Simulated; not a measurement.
## Li2Se with Fe replacing Li: ⁵⁷Fe Mössbauer parameters

Cell: a supercell of Li2Se (antifluorite type, Fm-3m) built from a computed structure from the Materials Project (it need not be an observed phase), with all atoms left at the host's positions.

```cif
data_Li15FeSe8
_symmetry_space_group_name_H-M 'F-43m'
_symmetry_Int_Tables_number 216
_cell_length_a 11.9042
_cell_length_b 11.9042
_cell_length_c 11.9042
_cell_angle_alpha 90.000
_cell_angle_beta 90.000
_cell_angle_gamma 90.000
loop_
_atom_site_label
_atom_site_type_symbol
_atom_site_symmetry_multiplicity
_atom_site_Wyckoff_symbol
_atom_site_fract_x
_atom_site_fract_y
_atom_site_fract_z
Fe Fe 4 d 0.7500 0.7500 0.7500
Li2 Li 24 f 0.0000 0.7500 0.0000
Li8 Li 4 c 0.2500 0.2500 0.2500
Li9 Li 4 a 0.5000 0.0000 0.5000
Li10 Li 24 g 0.7500 0.0000 0.7500
Li16 Li 4 b 0.0000 0.5000 0.0000
Se17 Se 16 e 0.3750 0.1250 0.3750
Se20 Se 16 e 0.8750 0.8750 0.6250
```

One atom of each set is listed; the run and its k-mesh use a cell of 24 atoms with edges of 8.42, 8.42, 8.42 Å.

Method: Kohn–Sham DFT, PBE, plane waves and PAW, scalar-relativistic, collinear spin, 420 eV cutoff, Γ-centred 3×3×3 k-points, Fermi–Dirac smearing 0.01 eV, cell charge +1. Start moments as typed (μB): 4 on each Fe, none on the rest.

Isomer shifts (against α-Fe) follow from the electron density at the nucleus, δ = α(ρ − ρ₀), with α = -0.366 mm s⁻¹ a₀³ and ρ₀ = 14904.00 a₀⁻³ from a line fitted to 10 measured compounds at this level of theory (rms miss 0.11 mm/s). ΔE_Q = ½eQV_zz(1 + η²/3)^½ with Q = 0.160 b for the 14.4 keV state. B_c is the Fermi-contact field along the atom's own moment; orbital and dipolar fields are not included.

Problem. Where do the absorption lines lie when the magnetic splitting is averaged out (above the ordering temperature, with the gradients of this state)?

Solution. Fe (1 atom a cell): δ = 0.79, |ΔE_Q| = 0.00 mm/s, a single line at 0.79 mm/s.

Problem. And the six lines of Fe from the contact field alone, leaving the quadrupole term aside?

Solution. With |B_c| = 16.5 T and nuclear moments 0.090604 and -0.15532 μN the lines lie at -1.87, -0.75, 0.37, 1.22, 2.34, 3.46 mm/s, in the ratio 3:2:1:1:2:3 for a powder.

The defect repeats with the cell of 24 atoms, so it feels its images: sites between two images don't show the values beside a lone defect, and zeros or small values of η there can come from the images' arrangement. A uniform background compensates the cell's charge. The neighbours have not yet relaxed around the defect (largest force 0.52 eV/Å), so a real crystal will differ. Semilocal functionals underestimate the core's spin polarisation, so contact fields of ionic iron come out too small in magnitude. On Fe B_c is a small difference of large parts, and can be wrong severalfold and even in sign.

Cost: the run behind this (24 atoms in its input) needed 91 s on one thread of Arm Neoverse V1. Launch command: `dft run input.yaml --threads 1 --pin off --max-ram 3072MiB --backend cpu --events-out ev --progress --plain --runs-dir out`. The machine was shared, and the program was a development build.
